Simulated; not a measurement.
## Atomic volumes across the Al–Au system

Theory: DFT PBE, scalar-relativistic, plane waves, PAW. All cells share a 420 eV cutoff and Γ-centred k meshes spaced at most about 0.3 Å⁻¹ (about 0.25 or finer for metals, 2π included). No spin polarisation.

These are the lowest structures computed at each composition that lie within 60 meV/atom of the hull of the phases computed. The zero of energy is the elements' standard structures at the same level; no fitted shifts are applied.

| phase | form | source | x(Au) | ΔE_f (eV/atom) | V (Å³/atom) |
| --- | --- | --- | --- | --- | --- |
| Al2Au | fluorite type, Fm-3m | COD | 0.333 | -0.43 | 18.56 |
| AlAu | MnP type, Pnma | Materials Project, symmetry changed, matches COD | 0.500 | -0.40 | 17.69 |
| AlAu2 | Pnma | Materials Project | 0.667 | -0.33 | 16.97 |
| Al3Au8 | R-3c | Materials Project | 0.727 | -0.29 | ? |
| AlAu4 | P2_13 | Materials Project, matches COD | 0.800 | -0.22 | 17.41 |

Question: Fit volume against composition (a straight line in the spirit of Zen's rule, through the compounds alone) and estimate the volume per atom of Al3Au8.

Answer: Over the 4 rows the mean fraction of Au is 0.57500 and the mean volume is 17.657 Å³/atom. The sums of products of deviations are S_xx = 0.1233 and S_xy = -0.3398, so the slope is -0.3398/0.1233 = -2.756 (r = -0.83, rms misfit 0.32 Å³/atom). At 0.727 the line gives 17.657 + (-2.756) × (0.727 − 0.57500) = 17.24 Å³/atom. The computed value is 17.19 Å³/atom, so the line is off by +0.05 Å³/atom, no more than the largest miss among the fitted rows (0.43 Å³/atom). The rows follow the line poorly, so composition alone is a weak guide to volume here. Its cell: R-3c (No. 167), a = 7.839 Å, c = 42.632 Å.

Spin–orbit coupling, which can matter for Au, is left out. Some structure types and database cells were kept out of the candidates from the start, so a known form may be missing.
